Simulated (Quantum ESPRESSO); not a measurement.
Crystal: Tc.

```
Tc
1.0
     2.74000    0.00000    0.00000
    -1.37000    2.37291    0.00000
     0.00000    0.00000    4.39800
Tc
2
Direct
  0.66667 0.33333 0.75000
  0.33333 0.66667 0.25000
```

Program: Quantum ESPRESSO 7.5. Alike in all runs: task single point; level PBE0; potentials or basis SG15 PBE 1.2; no spin polarisation; cell as given; k mesh 4 × 4 × 2; cutoff (eV) 952; smearing fermi-dirac 0.05 eV; the mesh is coarse, so values aren't converged. Hardware: 2 MPI ranks on Arm Neoverse V2, with other jobs on the host.

Task: Order these runs on this cell by their wall time, lowest first.
A. share of exact exchange 0.35
B. share of exact exchange 0.15
C. share of exact exchange 0.5

Result: B (44 s), C (160 s), A (750 s).

Caveats: all runs use coarse meshes.

Runs at the PBE level aren't shown here.
